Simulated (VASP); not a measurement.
**CaTl under changes of volume**

One of the cells (29.036 Å³/atom); the others are scaled copies at fixed shape and fractional positions:

```
Tl Ca
1.0
     3.87248    0.00000    0.00000
     0.00000    3.87248    0.00000
     0.00000    0.00000    3.87248
Tl Ca
1 1
Direct
  0.50000 0.50000 0.50000
  0.00000 0.00000 0.00000
```

| Quantity | Value |
| --- | --- |
| Program | VASP 6.6.1 |
| Functional | PBE |
| Potentials or basis | VASP PAW PBE potentials, release 64 (Tl_d, Ca_sv) |
| Cutoff | 520 eV |
| k mesh | 7 × 7 × 7 |
| Occupations | fermi-dirac, width 0.05 eV |
| Spin | no spin polarisation |

| volume (Å³/atom) | energy over the lowest point (meV/atom) | pressure (GPa) |
| --- | --- | --- |
| 26.759 | 30.55 | 3.9 |
| 27.328 | ? | ? |
| 27.897 | 9.35 | 2.0 |
| 29.036 | 0.54 | 0.5 |
| 29.605 | 0.00 | -0.2 |
| 30.175 | 1.62 | -0.7 |

Question: What does the run at 27.328 Å³/atom give?

Answer: Energy over the lowest point 18.23 meV/atom; pressure 2.9 GPa.

Worked out: A Birch-Murnaghan fit of order 3 (a polynomial in V^(-2/3)) to the other rows has its minimum at 29.46 Å³/atom with B0 = V·E''(V) = 33 GPa and B' = 4.9. It gives 18.21 meV/atom at 27.328 Å³/atom, against the run's 18.23, and -dE/dV = 3.0 GPa, against 2.9.

Energies are extrapolated to zero smearing.

Time and hardware: 5 timed runs behind this (PBE equation of state; inputs of 2 atoms) took 9.2 to 14 s of wall time each (median 12 s), on one MPI rank of Intel Xeon Platinum 8559C (Emerald Rapids). Launch command: `mpirun -np 1 vasp_std > vasp.out`. The hosts were shared with other jobs.
